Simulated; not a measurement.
# LaTe: changes ranked by their effect on the pressure

```xyz
2
Lattice="0.0000 3.2110 3.2110 3.2110 0.0000 3.2110 3.2110 3.2110 0.0000" Properties=species:S:1:pos:R:3 pbc="T T T"
La    0.0000    0.0000    0.0000
Te    3.2110    3.2110    3.2110
```

Atom numbers follow the list: La1, Te2.

The cell is COD entry 1537884, as deposited and not checked against the literature; nothing was relaxed.

The calculation used an electronic-structure code, DFT, PBE, all-electron LAPW, scalar-relativistic.

Numerical set-up: a Γ-centred 11×11×11 k mesh, Fermi–Dirac smearing of 0.03 eV, basis error target 0.5 meV/atom, no spin polarisation.

Spin–orbit coupling is off unless a change turns it on.

In this reference run the pressure is 1.8 GPa (positive in compression). Each change below is made alone, on the same k mesh, with fractional coordinates held unless an atom is moved; x, y and z are the Cartesian axes.

Order the changes by the shift of the pressure, most negative first.
A. atom 2 (Te) moved by (0.0000, 0.0000, 0.2000) Å
B. z strained by -1.5 % at fixed volume
C. volume scaled by 1.03
D. volume scaled by 0.97

C (-1.7 GPa), B (+0.1 GPa), A (+0.9 GPa), D (+2.0 GPa).

Timing: 5 timed runs behind this (inputs of 2 atoms) needed 17 to 40 s of wall time each (median 24 s), on one thread (processor not recorded). The program was a development build.
